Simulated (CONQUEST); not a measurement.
MoP:

```
Mo P
1.0
     3.19100    0.00000    0.00000
     0.00000    3.22300    0.00000
     0.00000    0.00000    5.58240
Mo P
2 2
Direct
  0.00142 0.00824 0.00214
  0.00142 0.50824 0.50214
  0.49012 0.01265 0.33871
  0.49012 0.51265 0.83871
```

The cell isn't the ideal one: atoms moved at random, drawn with an rms of 0.05 Å.

Base run:

```yaml
Program: CONQUEST 1.3
Functional: PBE
Potentials_or_basis: PseudoDojo NC PBE, DZP, multi-site functions of range 5 bohr, grid cutoff 120 Ha
k_mesh: 8 × 8 × 5
Occupations: fermi-dirac, width 0.05 eV
Spin: no spin polarisation
```

Its results: band gap on the k mesh none (metal or under the smearing width); pressure -18.5 GPa; largest force 0.993 eV/Å.

Problem. After a change of settings the same cell gave: band gap on the k mesh none (metal or under the smearing width); pressure 16.6 GPa; largest force 0.764 eV/Å. Which change was it?
A. potentials or basis from PseudoDojo NC PBE, DZP, multi-site functions of range 5 bohr, grid cutoff 120 Ha to PseudoDojo NC PBE, DZP, grid cutoff 120 Ha
B. potentials or basis from PseudoDojo NC PBE, DZP, multi-site functions of range 5 bohr, grid cutoff 120 Ha to PseudoDojo NC PBE, DZ, grid cutoff 120 Ha
C. potentials or basis from PseudoDojo NC PBE, DZP, multi-site functions of range 5 bohr, grid cutoff 120 Ha to PseudoDojo NC PBE, DZP, multi-site functions of range 8 bohr, grid cutoff 120 Ha
D. potentials or basis from PseudoDojo NC PBE, DZP, multi-site functions of range 5 bohr, grid cutoff 120 Ha to PseudoDojo NC PBE, DZP, multi-site functions of range 12 bohr, grid cutoff 120 Ha

Solution. B.

Caveats: the basis of atomic orbitals isn't converged, which shifts pressures, moduli and gaps; multi-site functions contract the basis, which raises the energy a little and makes forces and stress less exact (some runs); the atomic basis is small (some runs).

Timing: 10 timed runs behind this (PBE single point) took 24 s to 6.9 min of wall time each (median 2.2 min), on one thread of Intel Xeon Platinum 8488C (Sapphire Rapids). Launch command: `OMP_NUM_THREADS=1 Conquest`. The hosts were shared with other jobs, which can slow a run.
